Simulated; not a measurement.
Method: DFT PBE, scalar-relativistic, plane waves, PAW. Settings: cutoff 420 eV, Γ-centred meshes spaced at most about 0.3 Å⁻¹, and about 0.25 Å⁻¹ or finer for metals (2π included), Gaussian smearing. No spin polarisation.

These are static total energies at zero pressure.

Task: Order these relaxed structures of ZnSO₄ by energy, lowest first, with the energy over the lowest of them.
A.

Space group Pnma (No. 62). a = 8.707 Å, b = 6.841 Å, c = 4.849 Å, α = 90.00°, β = 90.00°, γ = 90.00°
```
atom  site  symmetry       x       y       z
  Zn    4a        -1  0.5000  0.5000  0.5000
   S    4c       .m. 0.3224  0.7500  0.9661
   O    8d         1  0.6252  0.4314  0.1718
   O    4c       .m. 0.8761  0.7500  0.2410
   O    4c       .m. 0.6476  0.7500  0.5477
```

B.

Space group F-43m (No. 216). a = 7.054 Å, b = 7.054 Å, c = 7.054 Å, α = 90.00°, β = 90.00°, γ = 90.00°
```csv
atom,site,symmetry,x,y,z
Zn,4b,-43m,0.5000,0.0000,0.0000
S,4a,-43m,0.0000,0.0000,0.0000
O,16e,.3m,0.1223,0.3777,0.6223
```

Result: A (0 meV/atom), B (752 meV/atom). Counting O atoms around S and Zn (those within 1.25 times the shortest such distance or 1.15 times the sum of covalent radii; the shortest distance is added where it is long for a bond): A has Zn 6, S 4; B has Zn 12 from 2.9 Å, S 4. Origin: A, reached from a Materials Project cell; B, invented.

Weakly bound directions are ill-defined at this level, which has no dispersion term (F-43m), and this can change margins and order among such cells. Cells relaxed within their symmetry can be saddle points. Some structure types and database cells were kept out of the candidates from the start, so a known form may be missing.
